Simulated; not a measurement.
An input for a plane-wave PAW code:

```yaml
crystal:
  lattice:
    - [4.1397704757, 0.0, 0.0]
    - [0.0, 4.1397704757, 0.0]
    - [0.0, 0.0, 6.046381681]
  atoms:
    - { symbol: Li, position: [0.0, 0.0, 0.5] }
    - { symbol: Li, position: [0.5, 0.5, 0.5] }
    - { symbol: Mn, position: [0.0, 0.0, 0.0], spin: 3.38, spin_axis: [0.0, 0.0, 1.0] }
    - { symbol: Mn, position: [0.5, 0.5, 0.0], spin: 3.38, spin_axis: [0.0, 0.0, 1.0] }
    - { symbol: As, position: [0.0, 0.5, 0.7710319045] }
    - { symbol: As, position: [0.5, 0.0, 0.2289680955] }
basis:
  ecutwfc: 420
  ecutrho_ratio: 4
kpoints:
  mp_grid: { grid: [8, 8, 6] }
  band_path:
    path:
      - [[0.0, 0.0, 0.0], [0.0, 0.5, 0.0], [0.5, 0.5, 0.0], [0.0, 0.0, 0.0], [0.0, 0.0, 0.5], [0.0, 0.5, 0.5], [0.5, 0.5, 0.5], [0.0, 0.0, 0.5]]
      - [[0.0, 0.5, 0.0], [0.0, 0.5, 0.5]]
      - [[0.5, 0.5, 0.0], [0.5, 0.5, 0.5]]
    npoints: 10
hamiltonian:
  xc: pbe
scf:
  occupations: { method: gaussian, width: 0.05 }
  lower_state_search: "off"
  n_extra_bands: 48
output:
  forces: true
  stress: true
  eigenvalues: true
  populations: true
  dos: { projected: true, de: 0.02, nscf_kmesh: { grid: [12, 12, 9] } }
  bader: false
  write_density: true
  write_potential: true
  elf: true
  volumetric_format: npy
magnetization:
  noncollinear: true
  spin_orbit: true
checkpoint:
  read: start.run
```

Launched as:
```sh
dft run input.yaml --threads 4 --pin off --max-ram 7168MiB --backend cpu --events-out ev --progress --plain --runs-dir out
```

The folder start.run holds the converged state of an earlier run on the same cell; the run starts from that state's density and uses only the symmetry operations that the state has.

The chain of runs began from a cell as deposited in COD, expanded in volume.

**Question.** What will the run give?

**Answer.** Pressure 0.0 GPa, gap on the mesh zero (metallic), site spin moments Mn 3.07 μB (PBE+SOC).

Output, machine lines left out:

```
scf.n_extra_bands = 48 over 66 filled bands (N_el = 66.0): the run solves 114 bands
Pseudopotentials: kind: paw_fr
Pseudopotential: Li, paw_fr, valence charge 3, recommended cutoff 420 eV (normal), Li.paw#standard-fr
Pseudopotential: Mn, paw_fr, valence charge 15, recommended cutoff 420 eV (normal), Mn.paw#standard-fr
Pseudopotential: As, paw_fr, valence charge 15, recommended cutoff 420 eV (normal), As.paw#standard-fr
Crystal: 6 atoms, lattice volume = 103.621 Å³
Basis set: ecut = 420 eV, 1989 PW (Γ), exchange–correlation on 60×60×90 points (8 copies of the dense FFT grid, shifted against one another)
Bands: 114, of which v1, the nominal top of the filled ones, is band 66 counted from 1 (65 counted from 0)
Symmetry: 8 space group operations + 8 with time reversal
Magnetic group: BNS 129.417 (UNI 1077), of the structure as read, at distance tolerance 4.7e-5 Å
k-points: 60 of 384 (time reversal used)
Projection manifold: j_resolved (fully-relativistic pseudo-atomic orbitals)
Initial density: read from a saved state, or passed on in memory by an earlier SCF of this step, an earlier step, the calling program or the single point that the run made first
Starting moments: Σ|m| = 6.76 μB on 2 of 6 sites; this step starts from the density that it was given
Initial wavefunctions: pseudopotential atomic-orbital guess
Functional: x = pbe(κ = 0.804, μ = 0.21951), c = pbe(β = 0.06672)
iter 1 solved again at ethr=4.46e-7 eV; its pass at ethr=3.10e-3 eV (dr2=2.94e-4 eV) is discarded
```

SCF trace (energy estimate counted from the last row):
| iteration | ΔE (eV) | density residual (eV) | M (μB) |
| --- | --- | --- | --- |
| 1 | 6.2e-05 | 1.06e-9 | 6.90e0 |
| 2 | 0.000 | 1.56e-10 | 6.90e0 |
| 3 | 0.000 | 5.98e-11 | 6.90e0 |

```
SCF 1 converged in 3 iterations: F = -17921.647506 eV  dr2 = 5.98e-11
NSCF: frozen V_eff on 93 k-points
NSCF: frozen V_eff on 140 k-points
SCF converged after 3 iterations
Magnetization: |M| = 6.9006 μB,  M = (+0.0000,  0.0000, +6.9006) μB
Absolute magnetization: 7.3083 μB (∫|m|, with the PAW one-centre terms)
  site 0: m = (+0.0000,  0.0000, +0.0275) μB, |m| = 0.0275 μB  (R = 1.09 Å)
  site 1: m = ( 0.0000, +0.0000, +0.0275) μB, |m| = 0.0275 μB  (R = 1.09 Å)
  site 2: m = ( 0.0000,  0.0000, +3.1933) μB, |m| = 3.1933 μB  (R = 1.03 Å)
  site 3: m = ( 0.0000,  0.0000, +3.1933) μB, |m| = 3.1933 μB  (R = 1.03 Å)
  site 4: m = ( 0.0000, +0.0000, -0.0638) μB, |m| = 0.0638 μB  (R = 1.03 Å)
  site 5: m = ( 0.0000, +0.0000, -0.0638) μB, |m| = 0.0638 μB  (R = 1.03 Å)
Free energy (F): -17921.647506 eV
E sigma→0 (E₀):  -17921.644445 eV
Entropy (-TS):   -0.006121 eV (-1.020 meV/atom)
Fermi energy:    9.058980 eV
--- Forces (eV/Å), atoms counted from 1 ---
  atom   1  Li     0.00000000     0.00000000     0.00000000
  atom   2  Li     0.00000000     0.00000000     0.00000000
  atom   3  Mn     0.00000000     0.00000000     0.00000000
  atom   4  Mn     0.00000000     0.00000000     0.00000000
  atom   5  As     0.00000000     0.00000000     0.00032103
  atom   6  As     0.00000000     0.00000000    -0.00032103
--- Stress (GPa, compression-positive) ---
        0.049754       0.000000       0.000000
        0.000000       0.049754       0.000000
        0.000000       0.000000      -0.064082
  P = ⅓ Tr σ = 0.0118 GPa (0.118 kbar)
--- Löwdin populations: 6 sites ---
  site symbol       q [e]
     0     Li      2.3904
     1     Li      2.3904
     2     Mn     14.3219
     3     Mn     14.3219
     4     As     15.9995
     5     As     15.9995
```

Run time: 4.2 min on 4 threads of Intel(R) Xeon(R) Platinum 8175M CPU @ 2.50GHz (Skylake/Cascade Lake), on a shared host, peak memory 2.5 GiB.

Absolute energies hang on the potentials; compare differences alone.

Site moments are of spin, integrated over Gaussian weights of 0.5 Å, which gives about a tenth less on f atoms than spheres do. Only parallel moments were tried, so the real magnetic order may be another.
